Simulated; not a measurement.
## Ga$_{2}$Cu: course of a relaxation

All numbers below come from DFT PBEsol, scalar-relativistic, plane waves, PAW. Run with 420 eV cutoff, 16×16×8 k-mesh, Gaussian smearing of 0.10 eV, no spin polarisation.

What was changed: biaxial strain in the a-b plane, c and atoms relaxed: -1.5 %.

Input:

```yaml
crystal:
  lattice:
    - [2.7619971664, 0.0, 0.0]
    - [0.0, 2.7619971664, 0.0]
    - [0.0, 0.0, 5.7942487157]
  atoms:
    - { symbol: Ga, position: [0.5, 0.5, 0.2832685593] }
    - { symbol: Ga, position: [0.5, 0.5, 0.7167314407] }
    - { symbol: Cu, position: [0.0, 0.0, 0.0] }
basis:
  ecutwfc: 420
kpoints:
  mp_grid: { grid: [16, 16, 8] }
hamiltonian:
  xc: pbesol
scf:
  occupations: { method: gaussian, width: 0.1 }
output:
  forces: true
  stress: true
  eigenvalues: true
relax:
  adjacent_minimum: "off"
  f_tol: 0.008
  max_steps: 40
  cell: { stress_tol: 0.05, fix: [a, b, gamma] }
```

F is the free energy. Steps run on the plane waves of an earlier cell, but the last one, and at times one on the way, on a freshly chosen basis, so a repeated geometry can differ a little in energy. The held parts of the cell keep their stress, so P needn't end at zero.

Steps:

```csv
step,F − F(1) (eV),largest force component (eV/Å),V (Å³/atom),P (GPa)
1,0.0000,0.193,14.734,2.08
2,-0.0024,0.058,14.728,1.93
3,-0.0027,0.000,14.746,1.72
4,-0.0027,0.000,14.752,1.68
5,-0.0027,0.000,14.752,1.68
```

Relaxed structure:

```cif
data_structure
_symmetry_space_group_name_H-M 'P 1'
_symmetry_Int_Tables_number 1
_cell_length_a 2.7620
_cell_length_b 2.7620
_cell_length_c 5.8012
_cell_angle_alpha 90.000
_cell_angle_beta 90.000
_cell_angle_gamma 90.000
_cell_volume 44.26
loop_
_atom_site_label
_atom_site_type_symbol
_atom_site_fract_x
_atom_site_fract_y
_atom_site_fract_z
_atom_site_occupancy
Ga1 Ga 0.50000 0.50000 0.28571 1
Ga2 Ga 0.50000 0.50000 0.71429 1
Cu1 Cu 0.00000 0.00000 0.00000 1
```

Symmetry: P4/mmm, No. 123, tetragonal system. The conventional cell has a = 2.762 Å, b = 2.762 Å, c = 5.801 Å, α = 90.00°, β = 90.00°, γ = 90.00°. Ga (site symmetry 4mm) is surrounded by 5 Ga at 2.49 to 2.76 Å and 4 Cu at 2.56 Å. Cu (site symmetry 4/mmm) has 8 Ga at 2.56 Å and 4 Cu at 2.76 Å as nearest neighbours.

The run converged. The run took roughly 40 core-seconds.